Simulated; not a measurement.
## Forms of BW2: one energy to predict

Computed with DFT PBE, scalar-relativistic, plane waves, PAW. All cells share a 420 eV cutoff and Γ-centred k meshes spaced at most about 0.3 Å⁻¹ (about 0.25 or finer for metals, 2π included). No spin polarisation.

All energies are static (0 K, no zero-point motion). Rows are sorted by volume; energies count from the lowest form computed. Coordination counts B atoms around W (those within 1.25 times the shortest such distance or 1.15 times the sum of covalent radii; a slash parts the counts of unlike sites). The table shows 5 of 12 forms computed.

| row | form | source | atoms | coordination | V (Å³/atom) | gap on mesh (eV) | ΔE (meV/atom) |
| --- | --- | --- | --- | --- | --- | --- | --- |
| 1 | I4/mcm | COD | 6 | W 4 | 12.4 | 0 | 0 |
| 2 | P4/nmm | invented | 6 | W 1/5 | 13.1 | 0 | 243 |
| 3 | cadmium chloride type, R-3m | invented | 3 | W 3 | 13.1 | 0 | 226 |
| 4 | I4_1/amd | invented | 6 | W 4 | 13.3 | 0 | ? |
| 5 | fluorite type, Fm-3m | invented | 3 | W 4 | 13.7 | 0 | 700 |

The cell of row 4:

```yaml
crystal:
  lattice:
    - [-1.39247, 1.39247, 10.25808]
    - [1.39247, -1.39247, 10.25808]
    - [1.39247, 1.39247, -10.25808]
  atoms:
    - { symbol: B, position: [0.00000, 0.00000, 0.00000] }
    - { symbol: B, position: [0.75000, 0.25000, 0.50000] }
    - { symbol: W, position: [0.43535, 0.43535, 0.00000] }
    - { symbol: W, position: [0.18535, 0.68536, 0.50000] }
    - { symbol: W, position: [0.31465, 0.81464, 0.50000] }
    - { symbol: W, position: [0.56464, 0.56464, 0.00000] }
```

Question: Estimate the missing energy, and say where the row ranks.

Answer: 0.74 eV/atom, which puts it above row 5, the highest in the table. Counting B atoms around W, row 4 and the lowest form (row 1) both have W 4.

The lowest form is a structure that the Crystallography Open Database (COD) lists.

Spin–orbit coupling, which can matter for W, is left out. Cells relaxed within their symmetry can be saddle points. Some types were kept out of the candidates beforehand, so the set may lack a known form.
